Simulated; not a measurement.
F (C2/m) from a database structure was put through the program (plane waves). The cell was relaxed beforehand with r2SCAN+rVV10.

The cell:
```xyz
4
Lattice="2.5993 -1.4921 -0.0047 2.5993 1.4921 -0.0047 -2.0735 0.0000 6.7859" Properties=species:S:1:pos:R:3 pbc="T T T"
F     1.7932    0.0000    2.7276
F     0.2405    0.0000    0.6577
F     1.3321    0.0000    4.0488
F     2.8847    0.0000    6.1188
```

The log, with set-up remarks and timings taken out:
```
Functional definition: r2SCAN
Crystal: 4 atoms, lattice volume = 52.608 Å³
Basis set: ecut = 500 eV, 1357 PW (Γ)
Bands: 18, of which v1, the nominal top of the filled ones, is band 14 counted from 1 (13 counted from 0)
Symmetry: 4 space group operations
k-points: 132 of 256 (irreducible under 1 space group operation, time reversal used)
preconditioner: auto → none  [insulator: Δε(μ)=3.497 eV  ℏωp=27.1 eV]
SCF converged after 8 iterations
Free energy (F): -3227.596975 eV
Fermi energy:    -2.804335 eV
--- Per-component energies (eV) ---
  E_band       = -323.786426
  E_kinetic    = 813.756080
  E_local      = -2610.647501
  E_nonlocal   = 291.805630
  E_hartree    = 935.884534
  E_xc         = -309.575964
  E_vxc        = -455.354196
  E_paw        = -806.335517
  E_vpaw       = -269.522797
  E_vtau       = 34.403263
  E_ewald      = -1542.362817
  E_core_change = -0.125566
--- Band table (eV; the first three rows and the last of 132) ---
  k-point 0: bands = […, -6.2170, -6.1872, -3.2186, -3.0448, -2.9921, -2.8609, 0.7276, 2.0971, 7.9693, 10.2393]
  k-point 1: bands = […, -6.2097, -6.1982, -3.2058, -3.0754, -2.9739, -2.8782, 0.9259, 1.8879, 8.2205, 9.6707]
  k-point 2: bands = […, -6.2131, -6.2057, -3.1748, -3.1234, -2.9422, -2.9091, 1.3773, 1.4264, 8.8432, 8.8725]
  k-point 131: bands = […, -6.5761, -6.5284, -3.5897, -3.5070, -3.0181, -2.9786, 1.5146, 1.5515, 12.8716, 13.1525]
--- Dielectric response (ions clamped): 3 representative field directions + reference, on 132 of 256 k-points ---
  ε∞ (high-frequency dielectric tensor):
        1.662162     0.000000     0.043012
        0.000000     1.581118     0.000000
        0.043012     0.000000     2.320882
  Born effective charges Z* (e; rows j = field, columns β = displacement):
    site 0:
        -0.01254    0.00000   -0.03081
         0.00000    0.01657    0.00000
        -0.04203    0.00000   -0.01607
    site 1:
         0.01254    0.00000    0.03081
         0.00000   -0.01657    0.00000
         0.04203    0.00000    0.01607
    site 2:
        -0.01254    0.00000   -0.03081
         0.00000    0.01657    0.00000
        -0.04203    0.00000   -0.01607
    site 3:
         0.01254    0.00000    0.03081
         0.00000   -0.01657    0.00000
         0.04203    0.00000    0.01607
```

**Question.** Write the input file that gave this output.

**Answer.**
```yaml
crystal:
  # lattice and atoms as above
kpoints:
  mp_grid: { grid: [8, 8, 4] }
hamiltonian:
  xc: r2scan
scf:
  occupations: { method: fixed }
dielectric: {}
```
A response with clamped ions alone is the dielectric block. The term E_vtau belongs to a meta-GGA, which reads the kinetic-energy density. Not every key shows in the log; this is the file that was used.

Command: `dft run input.yaml --threads 2 --pin off --max-ram 2211MiB --backend cpu --events-out ev --progress --plain --runs-dir out`.

**Question.** What wall time did it need on 2 threads of Arm Neoverse V1, with other jobs on the host, and how much host memory at the peak?

**Answer.** About 96 s, with a peak of 1 GiB.

The values are computed, spin-unpolarised, and not measurements.
